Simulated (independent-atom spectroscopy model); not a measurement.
Calculated thin-foil intensities (RBEB ionisation, xraylib yields and rates) for an ideal detector. Only a fixed set of main lines is modelled (Kα, Kβ; from Sc Lℓ, Lη, Lα, Lβ1-4,6,15, Lγ1-3; from Gd Mα and Mβ, which are rough), and Siegbahn partners within 80 eV are merged at their weighted mean. Lines under 0.5 % are left out. Conditions: 300 keV beam, spectrum up to 20 keV.

Q: Every element of the compound shows at least one peak. Which elements are present, and in what ratio?

```csv
energy (keV),relative intensity
2.307,100.0
2.464,6.2
2.634,2.1
2.806,0.62
2.984,55.5
3.045,1.0
3.151,21.1
3.223,5.2
3.348,5.1
3.443,26.6
3.520,2.0
3.663,11.3
3.734,4.7
3.747,0.94
3.905,3.2
3.954,0.98
4.132,1.4
4.376,0.93
4.465,25.4
4.827,11.3
4.897,4.5
5.157,4.0
5.531,1.8
5.804,1.0
```

In this model the signal per atom, relative to the largest, is 0.900 for the peak at 2.307, 1.00 for the peak at 2.984, 0.959 for the peak at 3.443, 0.914 for the peak at 4.465.

A: BaAg₂SnS₄. Assignments: 2.307 S Kα1,2, 2.464 S Kβ1,3, 2.634 Ag Lℓ, 2.806 Ag Lη, 2.984 Ag Lα1,2, 3.045 Sn Lℓ, 3.151 Ag Lβ1, 3.223 Ag Lβ3,4, 3.348 Ag Lβ2,15, 3.443 Sn Lα1,2, 3.520 Ag Lγ1, 3.663 Sn Lβ1, 3.734 Sn Lβ3,4, 3.747 Ag Lγ2,3, 3.905 Sn Lβ2,15, 3.954 Ba Lℓ, 4.132 Sn Lγ1, 4.376 Sn Lγ2,3, 4.465 Ba Lα1,2, 4.827 Ba Lβ1, 4.897 Ba Lβ3,4, 5.157 Ba Lβ2,15, 5.531 Ba Lγ1, 5.804 Ba Lγ2,3. Intensity over signal per atom gives S 100.0/0.900 ≈ 110, Ag 55.5/1.00 ≈ 56, Sn 26.6/0.959 ≈ 28, Ba 25.4/0.914 ≈ 28, in the ratio 4 : 2 : 1 : 1.
